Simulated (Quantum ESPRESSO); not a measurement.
Crystal: RbCl.

```
Rb Cl
1.0
     3.93597    0.00000    0.00000
     0.00000    3.93597    0.00000
     0.00000    0.00000    3.93597
Rb Cl
1 1
Direct
  0.00000 0.00000 0.00000
  0.50000 0.50000 0.50000
```

Measurements of this composition are mostly on another form, of space group No. 225.

| Property | Result |
| --- | --- |
| Program | Quantum ESPRESSO 7.5 |
| Task | single point |
| Functional | PBE |
| Potentials or basis | SSSP 1.3 efficiency PBE |
| Cutoff | 816 eV |
| Density cutoff | 5987 eV |
| k mesh | 7 × 7 × 7 |
| Occupations | fermi-dirac, width 0.05 eV |
| Spin | no spin polarisation |

On this cell: pressure 0.9 GPa; largest force zero by symmetry; band gap on the k mesh 4.99 eV, indirect (least direct gap 5.06 eV).

The same run follows on a disturbed copy (atoms moved at random, drawn with an rms of 0.05 Å):

```
CELL_PARAMETERS angstrom
3.93597 0.00000 0.00000
0.00000 3.93597 0.00000
0.00000 0.00000 3.93597
ATOMIC_POSITIONS crystal
Rb 0.00691 0.01004 0.99409
Cl 0.50768 0.51469 0.51125
```

Question: What changes?

Answer: The energy moves by +1.1 meV/atom; pressure 1.0 GPa; largest force 0.063 eV/Å; band gap on the k mesh 4.99 eV, indirect (least direct gap 5.06 eV).

Forces in eV/Å, atoms in the order of the input:
```
Rb   0.003  0.017  0.060
Cl  -0.003 -0.017 -0.060
```

Caveats: an odd mesh through Γ misses points on the zone boundary, where band edges often lie.

Of two timed runs behind this (PBE single point; inputs of 2 atoms), the shorter took 15 s of wall time and the longer 85 s, on one thread of Intel Xeon Platinum 8488C (Sapphire Rapids). Launch command: `OMP_NUM_THREADS=1 pw.x -in pw.in > pw.out`. The hosts were shared with other jobs.
